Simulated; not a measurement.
From the elastic tensor of TiC at 18 GPa (stress–strain coefficients) to moduli and sound speeds

The calculation used DFT PBEsol, scalar-relativistic, plane waves, PAW. Cutoff 420 eV, 18×18×18 k-points (Γ-centred), Fermi-Dirac smearing of 0.15 eV. No spin polarisation.

The structure is cubic, space group Fm-3m (No. 225). Conventional cell: a = 4.209 Å, b = 4.209 Å, c = 4.209 Å, α = 90.00°, β = 90.00°, γ = 90.00°. Around Ti (site symmetry m-3m) lie 6 C at 2.10 Å. C (site symmetry m-3m) is surrounded by 6 Ti at 2.10 Å.

In a metal, frequencies and elastic constants depend on the k mesh and the smearing, soft modes and shear constants most.

Relaxed-ion constants (GPa, on the Cartesian axes of the calculation):
C11 = 708.1, C12 = 150.9, C13 = 150.9, C22 = 708.1, C23 = 150.9, C33 = 708.1, C44 = 184.7, C55 = 184.7, C66 = 184.7 GPa; the others vanish.

Density 5.334 g/cm³; 2 atoms in 18.64 Å³.

The values that follow are for a polycrystal of randomly turned grains, by Hill's mean where one number stands.

With S = C⁻¹: B_V = (C11+C22+C33+2(C12+C13+C23))/9, G_V = (C11+C22+C33−C12−C13−C23+3(C44+C55+C66))/15, 1/B_R = S11+S22+S33+2(S12+S13+S23), 15/G_R = 4(S11+S22+S33−S12−S13−S23)+3(S44+S55+S66); Hill is their mean. Then v_l = √((B+4G/3)/ρ), v_t = √(G/ρ), v_m = [(2/v_t³+1/v_l³)/3]^(−1/3) and Θ = (ħ/k_B)·v_m·(6π²n/V)^(1/3) for n atoms in the volume V; E = 9BG/(3B+G), ν = (3B−2G)/(2(3B+G)) and A^U = 5G_V/G_R + B_V/B_R − 6.

* Bulk modulus, Voigt / Reuss / Hill: 336.6 / 336.6 / 336.6 GPa
* Shear modulus, Voigt / Reuss / Hill: 222.3 / 213.5 / 217.9 GPa
* Young's modulus: 538 GPa
* Poisson ratio: 0.234
* Pugh ratio B/G: 1.54
* Universal anisotropy index: 0.21
* Longitudinal and transverse sound speeds: 10843 and 6391 m/s
* Debye temperature from the mean sound speed: 1002 K

Cost: 1 run of about 0.84 core-minutes, on Intel Xeon Platinum 8488C (Sapphire Rapids) (shared hosts).

At 18 GPa, TiC is stiffest along the cube axes, where the Ti–C bonds lie. C11 far exceeds the other constants, and C44 is smaller than half of C11 − C12, so shear that bends the bonds costs less than shear that stretches and compresses them. This fits strong σ bonding between C 2p and Ti 3d states of e_g character, with the π overlap and Ti–Ti interactions offering weaker resistance to angular distortion. The bonding is nevertheless clearly directional: central forces alone would place C12 above C44 under pressure, whereas here it lies below.

The same resistance to shear, together with the light atoms, accounts for the high sound speeds and the Debye temperature of 1002 K. The Pugh ratio of 1.54 suggests brittle behaviour, as expected of a covalent carbide, but it is an empirical indicator and doesn't determine fracture toughness or dislocation mobility. The constants satisfy the cubic conditions for stability against small homogeneous strains at this pressure; they don't test stability against phonons of finite wavevector.
